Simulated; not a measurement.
## Calculated electric field gradients for BaAlGaO4

The cell is a computed structure from the Materials Project (it need not be an observed phase), taken as it stands.

Space group C2 (No. 5); a = 9.2951, b = 5.3053, c = 9.0905 Å, β = 91.00°.

```
site  Wyckoff  site symmetry       x       y       z
  Ba       4c              1  0.4996  0.5033  0.7537
  Al       4c              1  0.6657  0.0116  0.9472
  Ga       4c              1  0.3349  0.0068  0.4476
  O7       4c              1  0.3419  0.0416  0.2461
  O9       2b              2  0.5000  0.8300  0.5000
 O10       4c              1  0.1661  0.8357  0.4839
 O12       2a              2  0.5000  0.1458  0.0000
 O13       4c              1  0.3176  0.6856  0.0111
```

One atom of each set is listed; the run and its k-mesh use a cell of 14 atoms with edges of 5.35, 5.35, 9.09 Å.

Computed with an electronic-structure code: DFT, PBE, plane waves and PAW, scalar-relativistic, 420 eV cutoff, Γ-centred 5×5×3 k-points, Fermi–Dirac smearing 0.02 eV.

C_Q = eQV_zz/h, which is 24.18 MHz for Q = 1 b and V_zz = 10²¹ V/m²; η = (V_xx − V_yy)/V_zz.

¹³⁵Ba: I = 3/2, Q = 153.0 mb; ²⁷Al: I = 5/2, Q = 146.6 mb; 71Ga: I = 3/2, Q = 107.0 mb; O-17: I = 5/2, Q = -25.58 mb. Nuclear quadrupole moments: year-2017 set (Pyykkö).

Q: Which values are expected at the nuclei?

A: 

```tsv
site	atoms	first shell	V_xx, V_yy, V_zz (10²¹ V/m²)	η	C_Q (MHz)
Ba	2	9 O at 2.78–3.21 Å	4.13, 8.81, -12.94	0.36	-47.9
Al	2	4 O at 1.76–1.78 Å	-0.27, -0.63, 0.90	0.40	3.19
Ga	2	4 O at 1.84–1.85 Å	-0.71, -0.98, 1.69	0.16	4.38
O7	2	1 Al at 1.76 Å, 1 Ga at 1.84 Å, angle 168°; also 3 Ba at 2.86–3.21 Å	-2.81, -3.11, 5.91	0.05	-3.66
O9	1	2 Ga at 1.85 Å, angle 119°; also 2 Ba at 2.89 Å	-1.31, -5.97, 7.28	0.64	-4.50
O10	2	2 Ga at 1.85 Å, angle 122°; also 2 Ba at 2.78–3.05 Å	-1.45, -5.85, 7.31	0.60	-4.52
O12	1	2 Al at 1.77 Å, angle 133°; also 2 Ba at 2.93 Å	-0.83, -2.44, 3.28	0.49	-2.03
O13	2	2 Al at 1.78 Å, angle 130°; also 2 Ba at 2.87–3.07 Å	-1.23, -2.03, 3.26	0.25	-2.02
```

At O9, O10, O12 and O13 V_zz runs parallel to the line that joins its two neighbours (within 12°) in each case. At O7 V_zz points along the line of its two bonds (within 4°).

Without spin–orbit coupling (the program notes it for Ba) the gradients can shift by some per cent, and by up to a factor of two, as the program warns.

Hardware: 1 thread of AMD EPYC 9R45 (Zen 5) (x86_64; 90 cores open to the job, memory cap 2.5 GiB, no GPU), a shared host with a load of 0.5 a core. Wall time 21 s, CPU time 21 s, peak memory 0.75 GiB.
